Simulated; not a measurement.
Crystal: TiSi.

```
CELL_PARAMETERS angstrom
3.79895 0.00000 0.00000
0.00000 1.80670 2.13948
0.00000 -1.80670 2.13948
ATOMIC_POSITIONS crystal
Ti 0.00000 0.04484 0.04484
Si 0.50000 0.55666 0.55666
```

The cell comes from a database or a generator and needn't be the stable form of this composition.

A run of the program on this cell left the log below. Logs are shortened: lines on timing, memory, paths and dates and some standing lists are left out, and cuts for length are marked.

```text
Warning: RAYON_NUM_THREADS=2 ignored (pool sized by the plan → 2); use --threads N
Engine: dft, x86_64-unknown-linux-gnu
Pseudopotentials: kind: paw
Pseudopotential: Ti, paw, valence charge 12, recommended cutoff 420 eV (normal), Ti.paw
Pseudopotential: Si, paw, valence charge 4, recommended cutoff 420 eV (normal), Si.paw
Functional definition: RPBE
  parameter kappa = 0.804
  parameter beta = 0.06672455060314922
  exchange = rpbe_x(kappa = kappa, mu = beta*pi^2/3)
  correlation = pbe_c(beta = beta)
Crystal: 2 atoms, lattice volume = 29.369 Å³
Basis set: ecut = 420 eV, 573 PW (Γ), exchange–correlation on 54×40×40 points (8 copies of the dense FFT grid, shifted against one another)
Bands: 12, of which v1, the nominal top of the filled ones, is band 8 counted from 1 (7 counted from 0)
Symmetry: 4 space group operations
Space group: Amm2 (ITA 38), of the structure as read, at distance tolerance 3.1e-5 Å
k-points: 124 of 700 (time reversal used)
Non-local potential: Ti, projectors of the file, l = 0: 3, l = 1: 2, l = 2: 3, l = 3: 1
Non-local potential: Si, projectors of the file, l = 0: 2, l = 1: 2, l = 2: 2
PAW form: soft (Blöchl's): semilocal exchange-correlation on the pseudo side does not see the compensation charge
PAW frozen core: Ti, regenerated for the run's functional, and the local potential with it (the file was generated under x = pbe(κ = 0.804, μ = 0.2195149727645171), c = pbe(β = 0.06672455060314922))
PAW frozen core: Si, regenerated for the run's functional, and the local potential with it (the file was generated under x = pbe(κ = 0.804, μ = 0.2195149727645171), c = pbe(β = 0.06672455060314922))
PAW one-centre angular grid: Ti, 590 points (default); XC on 64 Gauss nodes
PAW one-centre angular grid: Si, 110 points (default); XC on 64 Gauss nodes
Initial density: superposition of atomic densities (neutral atoms: chi_scale 0, normalization atom), corrected by the library's trained network
Initial wavefunctions: pseudopotential atomic-orbital guess
Functional: x = rpbe, c = pbe(β = 0.06672455060314922)
SCF iter   1: F=—  HF=-3143.937179 eV  |F-HF|=—  |Δ(HF+E_count)|=         —  Δρ=4.53e-3  dr2=4.39e-3  ethr=1.77e-3  ⟨swp⟩=5.0  Hψ=8041  notcnv=0
preconditioner: auto → none  [metal: Δε(μ)=0.009 eV  Ē_g=6.205 eV  σ=0.050 eV  W_gap=0.05  n_scr=6 (ndim 8)  ℏωp=19.4 eV  f_vac=0.000  D(μ)=0.98/eV (n_scr^D=6)  sad-step TF]
SCF iter   2: F=—  HF=-3143.936590 eV  |F-HF|=—  |Δ(HF+E_count)|=   5.89e-4  Δρ=2.63e-3  dr2=1.81e-3  ethr=2.74e-5  ⟨swp⟩=1.0  Hψ=2495  notcnv=0
SCF iter   3: F=—  HF=-3143.936450 eV  |F-HF|=—  |Δ(HF+E_count)|=   1.40e-4  Δρ=2.85e-4  dr2=3.77e-5  ethr=1.13e-5  ⟨swp⟩=2.4  Hψ=2080  notcnv=0
[... 74 lines left out ...]
SCF converged after 6 iterations
Free energy (F): -3143.943412 eV
Harris-Foulkes:  -3143.943412 eV  (|F-HF|=9.09e-13)
Internal energy: -3143.934688 eV  (E = F + TS)
E sigma→0 (E₀):  -3143.939050 eV
Entropy (-TS):   -0.008724 eV (-4.362 meV/atom)
Fermi energy:    13.110502 eV
--- Per-component energies (eV) ---
  E_band       = -132.962594
  E_kinetic    = 315.622914
  E_local      = -968.864665  (includes V_loc(G=0)·N_el)
  E_nonlocal   = 32.066226
  E_hartree    = 416.103543
  E_xc         = -154.569542
  E_vxc        = -170.855253  (∫ρ·V_xc dr)
  E_paw        = -1567.745922  (= ΣΔE_a)
  E_vpaw       = -173.139052  (= ΣTr[D̂ρ^β])
  E_aug_tail   = 0.000151  (compensation charges beyond the density's cutoff)
  E_ewald      = -1216.471141
  E_core_change = -0.076253  (= ΣΔE_core)
  E_smearing   = -0.008724  (= −TS)
  E_closure    = -0.000000  (closes the sum)
  Σ components = -3143.943412   (vs F -3143.943412, Δ=0.00e0)
--- Forces (eV/Å), atoms counted from 1 ---
  atom   1  Ti    -0.00000000    -0.00000000     0.00046459
  atom   2  Si     0.00000000     0.00000000    -0.00046460
  max |Σ_I F_I| component: 4.51e-9 eV/Å
--- Stress (GPa, compression-positive) ---
       -0.013339      -0.000000       0.000000
       -0.000000      -0.006308       0.000000
        0.000000       0.000000       0.004443
  P = ⅓ Tr σ = -0.0051 GPa (-0.051 kbar)
--- Band table (eV; the first three rows and the last of 124) ---
  k-point 0: bands = ["-43.7286", "-20.0699", "-19.6752", "-19.5723", "1.5303", "10.7923", "11.4065", "12.0517", "14.7684", "15.4475", "15.9891", "18.2289"]
  k-point 1: bands = ["-43.7226", "-20.0637", "-19.7035", "-19.5913", "1.7281", "10.9450", "11.2845", "12.0375", "14.9405", "15.4824", "15.7687", "17.1270"]
  k-point 2: bands = ["-43.7067", "-20.0473", "-19.8146", "-19.6027", "2.3114", "10.9923", "11.1911", "11.7571", "15.2344", "15.3703", "15.6437", "15.7659"]
  k-point 123: bands = ["-43.6051", "-20.0879", "-20.0202", "-19.9702", "8.4192", "9.0524", "9.9173", "10.3844", "14.7270", "15.2699", "16.3666", "17.1584"]
--- Relaxed structure (5 steps of the walk, 5 accepted, 1 SCFs on fresh bases) ---
  F+E_penalty+E_count = -3143.94341247 eV   max|allowed force component| = 4.646e-4 eV/Å   (the final SCF, on the basis selected at the relaxed cell)
  cell:  # Å, volume = 29.8987 Å³
    - [3.8389473172293433, -2.0185876024775018e-18, -1.7734310588884805e-18]
    - [-1.958751807653927e-18, 1.8239907520357086, 2.134946848157878]
    - [-3.875963843381146e-20, -1.8239907520357086, 2.134946848157878]
  atoms:
    - { symbol: Ti, position: [-3.6599382006530695e-19, 0.05068953947796498, 0.05068953947796498] }
    - { symbol: Si, position: [0.49999999999999994, 0.5508104605220351, 0.5508104605220351] }
```

Question: Write the input and the command behind it.

Answer: Relaxation of cell and atoms with RPBE, no spin polarisation. The files as run (others can give the same):

input.yaml
```yaml
crystal:
  lattice:
    - [3.798949, 0.0, 0.0]
    - [0.0, 1.806697, 2.139481]
    - [0.0, -1.806697, 2.139481]
  atoms:
    - { symbol: Ti, position: [0.0, 0.044836, 0.044836] }
    - { symbol: Si, position: [0.5, 0.556664, 0.556664] }
hamiltonian:
  xc: rpbe
  pseudopotentials: { kind: paw }
kpoints:
  mp_grid: { grid: [7, 10, 10] }
scf:
  occupations: { method: fermi_dirac, width: 0.05 }
output:
  forces: true
  stress: true
  eigenvalues: true
relax:
  f_tol: 0.01
  max_steps: 40
  cell: { stress_tol: 0.05 }
```

Potentials or basis: built-in PAW.
Launch:
```sh
$ dft run input.yaml --threads 2 --pin off --max-ram 5632MiB --backend cpu --events-out ev --progress --plain --runs-dir out
```

Caveat: the plane-wave basis is chosen anew once the cell has moved, so the energies of steps on either side of that aren't comparable; the PAW data sets come from PBE, with cores solved anew for the run's functional, which leaves a small shift of forces and pressure.

The RPBE cell relaxation behind this (2 atoms in its input) took 7.8 s on 2 threads of Intel Xeon 6975P-C (Granite Rapids), with a peak memory of 0.44 GiB. The host was shared, so the time is rough. The program was a development build.
